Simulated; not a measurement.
## CaMg: what symmetry allows forces and stress to be

```yaml
crystal:
  lattice:
    - [3.56000, 0.00000, 0.00000]
    - [-1.78000, 3.08305, 0.00000]
    - [0.00000, 0.00000, 11.43660]
  atoms:
    - { symbol: Ca, position: [0.66667, 0.33333, 0.64157] }
    - { symbol: Ca, position: [0.33333, 0.66667, 0.35843] }
    - { symbol: Mg, position: [0.33333, 0.66667, 0.88401] }
    - { symbol: Mg, position: [0.66667, 0.33333, 0.11599] }
```

All numbers below come from DFT PBE, scalar-relativistic, plane waves, PAW.

Settings: cutoff 420 eV, Γ-centred mesh 15×15×4 on the computed 4-atom cell, Gaussian smearing of 0.10 eV; no spin polarisation.

This distorted cell has space group P-3m1, with 12 operations.

Task: Without a calculation: in which directions can each atom feel a force?

Result: A force must be left unchanged by every operation that keeps its atom in place, so it lies in the space that those operations leave fixed. Atoms that the group maps onto each other feel forces of one size.
```csv
atom,site symmetry,operations at the site,equivalent to atom,allowed force (Cartesian)
Ca1,3m.,6,1,"along (0.00, 0.00, 1.00)"
Ca2,3m.,6,1,"along (0.00, 0.00, 1.00)"
Mg3,3m.,6,3,"along (0.00, 0.00, 1.00)"
Mg4,3m.,6,3,"along (0.00, 0.00, 1.00)"
```

That leaves 2 independent force components of 12. A relaxation in this cell that keeps the symmetry moves the atoms in these directions alone.

Task: And the stress tensor?

Result: It must be invariant under the point group, which leaves 2 independent components: yz, xz, xy vanish; xx = yy.

Task: Do the computed values obey this?

Result: Yes. Forces (eV/Å):
```
Ca1  0.000  0.000  0.019
Ca2  0.000  0.000 -0.019
Mg3  0.000  0.000  0.222
Mg4  0.000  0.000 -0.222
```

Stress (GPa, compression positive, xx yy zz yz xz xy): 1.42 1.42 -0.16 0.00 0.00 0.00. The program imposes the same operations on density, forces and stress, so this confirms the analysis and is no independent test of the calculation.

Cost: the PBE single point behind this (4 atoms in its input) took 33 s on one thread (processor not recorded). Launch command: `dft run input.yaml --threads 1 --pin off --max-ram 1331MiB --backend cpu --events-out ev --progress --plain --runs-dir out`. The program was a development build.
